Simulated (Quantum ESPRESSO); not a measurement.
Crystal: CaSi2.

```
Ca Si
1.0
     3.85000    0.00000    0.00000
    -1.92500    3.33420    0.00000
     0.00000    0.00000    5.20000
Ca Si
1 2
Cartesian
  0.0000 0.0000 0.0000
  1.9250 1.1114 3.1200
  0.0000 2.2228 2.0800
```

Measurements of this composition are mostly on another form, of space group No. 166.

Base run:

- Program: Quantum ESPRESSO 7.5
- Functional: PBE
- Potentials or basis: SSSP 1.3 efficiency PBE
- Cutoff: 748 eV
- Density cutoff: 5987 eV
- k mesh: 8 × 8 × 5
- Occupations: fermi-dirac, width 0.05 eV
- Spin: no spin polarisation

Its results: band gap on the k mesh none (metal or under the smearing width); pressure -1.3 GPa; largest force 0.857 eV/Å.

Problem. The run is repeated on the same cell with these changes: functional from PBE to rev-vdW-DF2; potentials or basis from SSSP 1.3 efficiency PBE to PseudoDojo 0.4.1 SR PBE standard; cutoff from 748 eV to 925 eV; density cutoff from 5987 eV to 3701 eV. What comes out?

Solution. Band gap on the k mesh none (metal or under the smearing width); pressure -1.7 GPa; largest force 0.716 eV/Å.

Caveats: the potentials were made for another functional, which shifts forces and pressure (some runs); some levels on the path didn't converge (some runs).

Wall-clock times with 3 atoms in the input: PBE band structure, 87 s; rev-vdW-DF2 band structure, 4.2 min. They ran on one thread of Arm Neoverse V1. The times give a sense of scale, and aren't a controlled comparison. The hosts were shared with other jobs, which can slow a run.
